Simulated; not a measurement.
# ScZn: a vibration from a frozen displacement

All numbers below come from DFT PBEsol, scalar-relativistic, plane waves, PAW. The runs took a 420 eV cutoff, a Γ-centred 14×14×14 mesh and Gaussian smearing (0.15 eV). No spin polarisation. Energies are free energies at this smearing, counted from the undisturbed cell; pressure is positive in compression.

Reference structure (as given, not relaxed at this level; it stands at -3.3 GPa, and it needn't be the usual structure):

```yaml
crystal:
  lattice:
    - [3.35000, 0.00000, 0.00000]
    - [0.00000, 3.35000, 0.00000]
    - [0.00000, 0.00000, 3.35000]
  atoms:
    - { symbol: Sc, position: [0.00000, 0.00000, 0.00000] }
    - { symbol: Zn, position: [0.50000, 0.50000, 0.50000] }
```

Every Zn atom is moved by x along the Cartesian unit vector (-0.577, -0.577, -0.577); the cell and all other atoms stay fixed. The cell's volume is 37.60 Å³; the moved atoms weigh 65.380 u together and the others 44.956 u. Some rows repeat others by symmetry and weren't run.

```
  x (Å)  ΔE (meV/cell) total force on the moved atoms along the move (eV/Å) pressure (GPa)
-0.1000          17.19                                                0.3468         -3.1146
-0.0875          13.14                                                0.3022         -3.1686
-0.0750           9.64                                                0.2582         -3.2152
-0.0625           6.68                                                0.2146         -3.2547
-0.0500           4.27                                                0.1713         -3.2870
-0.0375           2.40                                                0.1282         -3.3121
-0.0250           1.07                                                0.0854         -3.3300
-0.0125           0.27                                                0.0426         -3.3408
 0.0000           0.00                                                0.0000         -3.3444
 0.0125           0.27                                               -0.0426         -3.3408
 0.0250           1.07                                               -0.0854         -3.3300
 0.0375           2.40                                               -0.1282         -3.3121
 0.0500           4.27                                               -0.1713         -3.2870
 0.0625           6.68                                               -0.2146         -3.2547
 0.0750           9.64                                               -0.2582         -3.2152
 0.0875          13.14                                               -0.3022         -3.1686
 0.1000          17.19                                               -0.3468         -3.1146
```

**Question.** What frequency belongs to this motion?

**Answer.** The force constant is k = −dF/dx = 3.409 eV/Å², from the parabola through x = -0.0125, 0 and 0.0125. In every cell the moved atoms swing against the rest, so the mass is μ = m₁m₂/(m₁ + m₂) = 26.639 u, and ν̃ = 521.5 cm⁻¹ × √(|k|/μ) = 187 cm⁻¹, at this cell's pressure of -3.3 GPa. To first order in x, and within 1 %, the force on every atom lies along the move and, within each of the two groups, in proportion to the atom's mass, so this is itself a mode at the zone centre of this cell.

**Question.** How far does the harmonic law reach?

**Answer.** At x = -0.100 Å, kx²/2 = 17.04 meV against the computed 17.19 meV (+0.9 %): the well is still close to harmonic there.

In a metal these slopes depend on the k mesh and the smearing.

Timing: 8 of the runs behind this (PBEsol single point; inputs of 2 atoms) took 5.3 to 27 s of wall time each (median 25 s), on one thread of Arm Neoverse N1 or Arm Neoverse V1. Launch command: `dft run input.yaml --threads 1 --pin off --max-ram 2560MiB --backend cpu --events-out ev --progress --plain --runs-dir out`. The hosts were shared, so the times are rough. The program was a development build.
